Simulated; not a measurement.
Write the native input for the program that does the following.

```
Task                : relaxation of the atoms
Functional          : PBE
Potentials or basis : built-in PAW
Cutoff              : 420 eV (not typed: the program's choice for these potentials)
k mesh              : 6 × 6 × 6
Occupations         : fermi-dirac, width 0.05 eV
Spin                : collinear spin, ferromagnetic start
Starting moments    : [2.0, 2.0, 2.0, 1.0] μB
```

TiCo3:

```
CELL_PARAMETERS angstrom
3.57100 -0.03571 0.00000
-0.03571 3.57100 0.00000
0.00000 0.00000 3.57100
ATOMIC_POSITIONS crystal
Co 0.50000 0.50000 0.00000
Co 0.50000 0.00000 0.50000
Co 0.00000 0.50000 0.50000
Ti 0.00000 0.00000 0.00000
```

The cell isn't the ideal one: strained by -2 %.

These files were run (other wordings do the same):

input.yaml

```yaml
crystal:
  lattice:
    - [3.571, -0.03571, 0.0]
    - [-0.03571, 3.571, 0.0]
    - [0.0, 0.0, 3.571]
  atoms:
    - { symbol: Co, position: [0.5, 0.5, 0.0], spin: 2.0 }
    - { symbol: Co, position: [0.5, 0.0, 0.5], spin: 2.0 }
    - { symbol: Co, position: [0.0, 0.5, 0.5], spin: 2.0 }
    - { symbol: Ti, position: [0.0, 0.0, 0.0], spin: 1.0 }
hamiltonian:
  xc: pbe
  pseudopotentials: { kind: paw }
magnetization:
  spin_polarized: true
kpoints:
  mp_grid: { grid: [6, 6, 6] }
scf:
  occupations: { method: fermi_dirac, width: 0.05 }
output:
  forces: true
  stress: true
  eigenvalues: true
relax:
  f_tol: 0.01
  max_steps: 40
```

Potentials or basis: built-in PAW.

Launch:

```console
$ dft run input.yaml --threads 2 --pin off --max-ram 5632MiB --backend cpu --events-out ev --progress --plain --runs-dir out
```

Results of the run:

```json
{
  "Pressure after relaxing": "6.0 GPa",
  "Band gap on the k mesh": "none (metal or under the smearing width)",
  "Net moment": "2.64 μB per cell",
  "Absolute moment": "3.80 μB per cell",
  "Site moments": "Co +1.06, +1.07; Ti -0.34 μB"
}
```

Caveat: the relaxation stopped at its first step, so nothing moved; the starting moments weren't kept; the thresholds are loose for stress.

It took 13 s on 2 threads of Arm Neoverse V1 (shared host), peak memory 0.46 GiB.
